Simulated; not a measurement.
AlHO2, one structure, two calculations

Cell: a COD entry, ions relaxed with PBE at fixed cell.

Space group Pnma (No. 62); a = 9.3200, b = 2.8120, c = 4.3150 Å.

| site | Wyckoff | site symmetry | x | y | z |
| --- | --- | --- | --- | --- | --- |
| Al | 4c | .m. | 0.8587 | 0.2500 | 0.0486 |
| H | 4c | .m. | 0.0950 | 0.2500 | 0.4230 |
| O9 | 4c | .m. | 0.1959 | 0.2500 | 0.6988 |
| O13 | 4c | .m. | 0.0549 | 0.2500 | 0.2017 |

One atom of each set is listed.

First run. The numbers come from a DFT calculation (PBE, plane waves and PAW, scalar-relativistic, 420 eV cutoff, Γ-centred 3×7×5 k-points, Fermi–Dirac smearing 0.02 eV).

```tsv
site	V_zz (10²¹ V/m²)	η
Al	0.61	0.74
H	2.05	0.02
O9	-2.34	0.66
O13	7.21	0.11
```

Second run. The same atoms and settings, except that the cutoff is 300 eV.

**Question.** Given the first result, estimate the second.

**Answer.** 

```
site   V_zz     η  change of V_zz
  Al   0.62  0.74           +0.01
   H   1.97  0.03           -0.08
  O9  -2.20  0.63           +0.14
 O13   6.91  0.11           -0.30
```

The largest change of V_zz is on O13, from 7.21 to 6.91. In per cent, |V_zz| changes by +1 on Al, -4 on H, -6 to -4 on O (all sites that start above 0.5).

The entry's hydrogen positions were far off; the other atoms hardly move on relaxation.
For the first run: At this cell the PBE pressure is 12 GPa, so with PBE the cell would grow if it were relaxed. The entry's cell may itself be off.
For the second run: At this cell the PBE pressure is 10 GPa, so with PBE the cell would grow if it were relaxed. The entry's cell may itself be off.

Of two timed runs behind this (inputs of 16 atoms), the shorter needed 4.4 s of wall time and the longer 29 s, on one thread of Intel Xeon 6975P-C (Granite Rapids). Launch command: `dft run input.yaml --threads 1 --pin off --max-ram 2560MiB --backend cpu --events-out ev --progress --plain --runs-dir out`. The hosts were shared, and the program was a development build.
